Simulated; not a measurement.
# How many states can DFT+U reach in CuF2 (P2_1/c)?

All numbers are calculated (PBE+U, U = 6.0 eV, J = 0.9 eV (Liechtenstein form) on Cu d, fully localised double counting, scalar-relativistic datasets, 420 eV, PAW set soft_2, 7×4×4 mesh, Gaussian smearing of 0.05 eV) with a plane-wave PAW code.

```
Cu F
1.0
     3.30900    0.00000    0.00000
     0.00000    4.56900    0.00000
    -2.77045    0.00000    4.59082
Cu F
2 4
Direct
  0.00000 0.00000 0.00000
  0.00000 0.50000 0.50000
  0.25580 0.29680 0.29510
  0.74420 0.79680 0.20490
  0.74420 0.70320 0.70490
  0.25580 0.20320 0.79510
```

The structure is that of a cell as deposited in COD, unrelaxed.

Cell and atoms stay fixed, and the cell was started in 16 ways, without spin–orbit coupling. The starts were built for 9 d electrons on Cu, a formal count that the converged states needn't keep. Starting moments of the plain starts: Cu1 1.00; Cu2 1.00 μB (atoms counted from 1).

Q: How many distinct unconstrained states are reached, over what range, and what is the lowest like? The starts that converged:
- antiferromagnetic site moments held at Cu1 0.79; Cu2 -0.79 μB at first, then free
- total moment locked, 1.50 μB per cell (constrained)
- antiferromagnetic directions held (constrained)
- total moment locked at zero, no site moments, 0.00 μB per cell (constrained)
- ferrimagnetic site moments held at Cu1 0.79; Cu2 -0.39 μB (constrained)
- ferrimagnetic site moments held at Cu1 0.79; Cu2 -0.32 μB at first, then free
- site moments held at Cu1 0.24; Cu2 0.24 μB (constrained)
- total moment locked, 2.20 μB per cell (constrained)
- ferromagnetic start, free, symmetry kept, no search
- ferromagnetic start, free, default search
- total moment locked, 1.00 μB per cell (constrained)
- total moment held at first, then free, 1.00 μB per cell
- site moments held at Cu1 0.47; Cu2 0.47 μB (constrained)
- antiferromagnetic start, free
- no spin polarisation
- ferromagnetic start, free, natural orbitals of the symmetric run filled by rank

A: 2 distinct free states (told apart by 2 meV/atom, or by moments or gap), the highest 7.5 meV/atom up. The lowest has a gap of 2.48 eV; it came from: antiferromagnetic site moments held at Cu1 0.79; Cu2 -0.79 μB at first, then free; ferrimagnetic site moments held at Cu1 0.79; Cu2 -0.32 μB at first, then free; antiferromagnetic start, free.

Energies count from the lowest free state found; constrained states (a lock kept on the moments, or spin off) can lie above or below free ones. A natural orbital (eigenvector of a shell's occupation matrix) is counted as filled above 0.75 (0.9 in a metal) and as partly filled from 0.35 up to that; ↑ and ↓ are the spin channels.

| state | reached from | ΔE (meV/atom) | gap (eV) | P (GPa) | cell spin moment (μB) | site spin moments (μB) | shell filling | Hubbard energy (eV/cell) | flags |
| --- | --- | --- | --- | --- | --- | --- | --- | --- | --- |
| 1 | antiferromagnetic site moments held at Cu1 0.79; Cu2 -0.79 μB at first, then free; ferrimagnetic site moments held at Cu1 0.79; Cu2 -0.32 μB at first, then free; antiferromagnetic start, free | 0.0 | 2.48 | 4.7 | 0.00 | Cu 0.77, -0.77 | Cu 5↑ 4↓, 9.19 e; Cu 4↑ 5↓, 9.19 e | 1.17 | – |
| 2 | antiferromagnetic directions held (constrained) | 0.0 | 2.48 | 4.7 | 0.00 | Cu 0.77, -0.77 | Cu 5↑ 4↓, 9.19 e; Cu 4↑ 5↓, 9.19 e | 1.17 | – |
| 3 | ferromagnetic start, free, natural orbitals of the symmetric run filled by rank; total moment held at first, then free, 1.00 μB per cell; ferromagnetic start, free, symmetry kept, no search; 1 more | 7.5 | 2.11 | 5.0 | 2.00 | Cu 0.79; F 0.09 | Cu 5↑ 4↓, 9.18 e | 1.14 | – |
| 4 | ferrimagnetic site moments held at Cu1 0.79; Cu2 -0.39 μB (constrained) | 80.1 | metal | – | 0.18 | Cu 0.79, -0.39 | Cu 5↑ 4↓, 9.18 e; Cu 4↑(+1 partly) 5↓, 9.33 e | 1.50 | lock stalled near its target |
| 5 | total moment locked, 2.20 μB per cell (constrained) | 99.1 | metal | 5.7 | 2.20 | Cu 0.81; F 0.11 | Cu 5↑ 4↓, 9.16 e | 1.25 | – |
| 6 | total moment locked, 1.50 μB per cell (constrained) | 100.2 | metal | 5.1 | 1.50 | Cu 0.63; F 0.05 | Cu 5↑ 4↓, 9.26 e | 1.61 | – |
| 7 | site moments held at Cu1 0.47; Cu2 0.47 μB (constrained) | 126.9 | metal | – | 1.65 | Cu 0.47; F 0.14 | Cu 5↑ 4↓(+1 partly), 9.32 e | 1.71 | lock stalled near its target |
| 8 | total moment locked, 1.00 μB per cell (constrained) | 175.6 | metal | 5.1 | 1.00 | Cu 0.44 | Cu 5↑ 4↓(+1 partly), 9.32 e | 2.01 | – |
| 9 | site moments held at Cu1 0.24; Cu2 0.24 μB (constrained) | 212.6 | metal | – | 0.83 | Cu 0.24; F 0.07 | Cu 4↑(+1 partly) 4↓(+1 partly), 9.35 e | 2.23 | lock stalled near its target |
| 10 | no spin polarisation | 254.4 | metal | 4.4 | 0.00 | under 0.05 | Cu 4 filled, 1 partly in each spin, 9.39 e | 2.47 | – |
| 11 | total moment locked at zero, no site moments, 0.00 μB per cell (constrained) | 254.4 | metal | 4.4 | 0.00 | under 0.05 | Cu 4↑(+1 partly) 4↓(+1 partly), 9.39 e | 2.47 | – |

Natural occupations of the lowest free state (state 1): Cu1 spin up: 0.99 0.99 1.00 1.00 1.00; Cu1 spin down: 0.24 0.99 1.00 1.00 1.00; Cu2 spin up: 0.24 0.99 1.00 1.00 1.00; Cu2 spin down: 0.99 0.99 1.00 1.00 1.00. Since all bands are wholly filled or empty, the fractional occupations (0.24) come from mixing of the shell with the neighbours' orbitals (covalency), not from partly filled bands.

State 3 lies 7.5 meV/atom higher, or 0.045 eV per cell. It has a gap of 2.11 eV and a whole-number cell moment of 2 μB, as a collinear insulator must have; natural occupations Cu1 spin up: 0.99 0.99 1.00 1.00 1.00; Cu1 spin down: 0.23 0.99 1.00 1.00 1.00; Cu2 spin up: 0.99 0.99 1.00 1.00 1.00; Cu2 spin down: 0.23 0.99 1.00 1.00 1.00. They differ in magnetic order (signs of the magnetic ions' moments, up to an overall flip, +− in state 1, ++ in state 3). The Hubbard term of the energy is 1.17 eV per cell in state 1 and 1.14 eV in state 3. The two differ by 0.03 eV, within U times the program's tolerance on the occupations (0.01), so the energy difference isn't parted into terms.

Opposed moments on the two ions of this cell turn none of the 2 nearest magnetic neighbours at 3.31 Å against each other, so an order that turns all of them can't form here.

In the lowest free state the fixed cell carries a pressure of 4.7 GPa (the cell is smaller than this level of theory would relax to); relaxing would change energies and could change the order of close states.

A still lower state can't be excluded. For metallic states the mesh is coarse, so energy differences carry some meV/atom. U wasn't fitted or computed for this material, so the results show what this U gives and needn't match the real solid. Stress under a held lock on site moments or directions isn't converged. A gap on the mesh alone may shrink between mesh points.

Timing: 17 timed runs behind this (inputs of 6 atoms) took 2.8 s to 4 min of wall time each (median 9.9 s), on 4 threads of Arm Neoverse V2. Launch command: `dft run input.yaml --threads 4 --pin off --max-ram 6144MiB --backend cpu --events-out ev --progress --plain --runs-dir out`. The hosts were shared, so the times are rough. The program was a development build.
